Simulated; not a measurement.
Li: the change of pressure with volume scale

Results calculated with an electronic-structure code, not measured. Periodic Kohn-Sham DFT of a crystal at fixed atoms, scaled to volume_scale times the given cell; pressure positive in compression, energy less spherical unpolarised free atoms, largest_vzz the field gradient of largest size among the nuclei.

The cell before it is scaled or strained (space group Fm-3m, No. 225):
```
CELL_PARAMETERS angstrom
0.00000 2.20200 2.20200
2.20200 0.00000 2.20200
2.20200 2.20200 0.00000
ATOMIC_POSITIONS crystal
Li 0.00000 0.00000 0.00000
```

Settings of every row: method frozen-core PAW; functional PBE; relativity scalar; k mesh 13x13x13; filling fermi-dirac; smearing width 0.08 eV; wave cutoff 420 eV; paw set soft_2.

Atom start moment: 0 on all atoms.

| row | volume scale | V (Å³/atom) | pressure (GPa) |
| --- | --- | --- | --- |
| 1 | 0.94 | 20.073 | 0.119 |
| 2 | 0.95 | 20.286 | -0.029 |
| 3 | 0.96 | 20.5 | -0.169 |
| 4 | 0.98 | 20.927 | -0.432 |
| 5 | 0.99 | 21.141 | -0.555 |
| 6 | 1 | 21.354 | -0.673 |
| 7 | 1.01 | 21.568 | ? |
| 8 | 1.02 | 21.781 | -0.892 |
| 9 | 1.04 | 22.208 | -1.093 |
| 10 | 1.05 | 22.422 | -1.187 |
| 11 | 1.06 | 22.635 | -1.277 |

Question: what pressure should row 7 give?

Worked fit of pressure. Take u = (V_r/V)^(2/3) − 1 with V_r = 21.247 Å³ an atom, which is twice the finite (Eulerian) strain; such expansions in the strain, on which the Birch-Murnaghan equation of state is built, carry the rest volume and the bulk modulus. The shown rows have u = 0.03862, 0.03134, 0.02415, 0.01017, 0.00334, -0.00334, -0.01641, -0.02906, -0.03525, -0.04131. Least squares give pressure = −0.6143 + 17.55 × u + 36.76 × u² GPa; a straight line predicts inner rows, each left out in turn, worse (root mean square 0.021 against 0.00055 GPa). The rows lie off it by 0.001, -0.001, 0.000, 0.000, 0.000, 0.000, 0.000, 0.000, 0.000, 0.000. The pressure vanishes at u = 0.0328, or V = 20.24 Å³ an atom, and there the bulk modulus at fixed shape and fractions is B = −V dP/dV = (2/3)(1 + u) dP/du = 13.7 GPa. The withheld row has u = -0.00995, so the fit gives −0.6143 + 17.55 × (-0.00995) + 36.76 × (-0.00995)² = -0.785 GPa.

The calculation gave -0.785 GPa. The fit meets it to the printed digit.

Timing: 11 timed runs behind this took 0.96 to 34 s of wall time each (median 0.98 s), on one thread of Arm Neoverse V2. Launch command: `dft run input.yaml --threads 1 --pin off --max-ram 3072MiB --backend cpu --events-out ev --progress --plain --runs-dir out`. The hosts were shared with other jobs. The program was a development build.
